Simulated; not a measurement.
Input and command of a calculation (plane waves; scalar-relativistic PAW potentials unless the input names others):

```yaml
crystal:
  lattice:
    - [5.19248955, 0.0, 0.0]
    - [-2.59624477, 4.49682786, 0.0]
    - [0.0, 0.0, 8.93833975]
  atoms:
    - { symbol: Al, position: [0.6666666667, 0.3333333333, 0.75] }
    - { symbol: Al, position: [0.3333333333, 0.6666666667, 0.25] }
basis:
  ecutwfc: 420
kpoints:
  mp_grid: { grid: [24, 24, 12] }
hamiltonian:
  xc: pbe
  dispersion: d3bj
scf:
  occupations: { method: gaussian, width: 0.1 }
  max_iter: 60
output:
  forces: true
  eigenvalues: true
  stress: true
```

```bash
dft run input.yaml --threads 1 --pin off --max-ram 2560MiB --backend cpu --events-out ev --progress --plain --runs-dir out
```

Abridged log:
```
Pseudopotentials: kind: paw
Pseudopotential: Al, paw, valence charge 3, recommended cutoff 420 eV (normal)
Functional definition: PBE
Crystal: 2 atoms, lattice volume = 208.708 Å³
Basis set: ecut = 420 eV, 4079 PW (Γ), exchange–correlation on 72×72×120 points (8 copies of the dense FFT grid, shifted against one another)
Bands: 7, of which v1, the nominal top of the filled ones, is band 3 counted from 1 (2 counted from 0)
Symmetry: 24 space group operations
Space group: P63/mmc (ITA 194), of the structure as read, at distance tolerance 5.9e-5 Å
k-points: 427 of 6912
Initial density: superposition of atomic densities (neutral atoms: chi_scale 0, normalization atom), corrected by the library's trained network
Initial wavefunctions: pseudopotential atomic-orbital guess
Functional: x = pbe(κ = 0.804, μ = 0.21951497), c = pbe(β = 0.06672455)
SCF iter   1: F=—  HF=-1069.578592 eV  |F-HF|=—  |Δ(HF+E_count)|=         —  Δρ=2.95e-3  dr2=6.27e-2  ethr=1.77e-3  ⟨swp⟩=6.0  Hψ=25822  notcnv=0
SCF iter   2: F=—  HF=-1069.575292 eV  |F-HF|=—  |Δ(HF+E_count)|=   3.30e-3  Δρ=1.99e-3  dr2=2.98e-2  ethr=1.04e-3  ⟨swp⟩=1.1  Hψ=6444  notcnv=0
SCF iter   3: F=—  HF=-1069.579914 eV  |F-HF|=—  |Δ(HF+E_count)|=   4.62e-3  Δρ=3.59e-4  dr2=5.31e-4  ethr=4.97e-4  ⟨swp⟩=2.4  Hψ=5962  notcnv=0
SCF iter   4: F=—  HF=-1069.581861 eV  |F-HF|=—  |Δ(HF+E_count)|=   1.95e-3  Δρ=8.10e-5  dr2=3.48e-5  ethr=8.84e-6  ⟨swp⟩=2.0  Hψ=4496  notcnv=0
SCF iter   5: F=—  HF=-1069.582045 eV  |F-HF|=—  |Δ(HF+E_count)|=   1.84e-4  Δρ=2.79e-5  dr2=5.48e-6  ethr=5.81e-7  ⟨swp⟩=2.0  Hψ=4517  notcnv=0
SCF iter   6: F=—  HF=-1069.582064 eV  |F-HF|=—  |Δ(HF+E_count)|=   1.89e-5  Δρ=1.05e-5  dr2=8.05e-7  ethr=9.13e-8  ⟨swp⟩=2.3  Hψ=4548  notcnv=0
SCF iter   7: F=-1069.582066 eV  HF=-1069.582066 eV  |F-HF|=6.52e-8  |Δ(HF+E_count)|=   1.72e-6  Δρ=2.44e-6  dr2=2.89e-8  ethr=1.67e-9  ⟨swp⟩=3.8  Hψ=13469  notcnv=0
SCF 1 converged in 7 iterations: F = -1069.582066 eV  dr2 = 2.89e-8
SCF converged after 7 iterations
Free energy (F): -1069.582066 eV
Harris-Foulkes:  -1069.582066 eV  (|F-HF|=6.52e-8)
Internal energy: -1069.546288 eV  (E = F + TS)
E sigma→0 (E₀):  -1069.564177 eV
Entropy (-TS):   -0.035777 eV (-17.889 meV/atom)
Fermi energy:    -1.283437 eV
  E_disp       = -0.271293  (pairwise vdW)
--- Forces (eV/Å), atoms counted from 1 ---
  atom   1  Al     0.00000000     0.00000000     0.00000000
  atom   2  Al     0.00000000     0.00000000     0.00000000
--- Stress (GPa, compression-positive) ---
       -2.053597       0.000000       0.000000
        0.000000      -2.053597       0.000000
        0.000000       0.000000      -1.901466
  P = ⅓ Tr σ = -2.0029 GPa (-20.029 kbar)
```

The run was meant for a cell not far from equilibrium. What is wrong with this input?

The fault is a lattice typed in bohr (lattice vectors times 1.890). Setting it back cures it. The run converged all the same, with an energy at zero smearing 3.0 eV/atom above the reference's, pressure -2.00 GPa, largest force 0.000 eV/Å, no gap on the mesh, so convergence alone doesn't show that an input is right. A reference run of the cell with lattice vectors 2.7477 0.0000 0.0000; -1.3739 2.3796 0.0000; 0.0000 0.0000 4.7300 Å and the atoms in their places converged, and the end of its own relaxation has pressure 2.87 GPa, largest force 0.000 eV/Å, no gap on the mesh (its cell was held, or driven to that pressure on purpose).

Time: 26 s on 1 thread of Arm Neoverse V2, on a shared host, peak memory 0.93 GiB.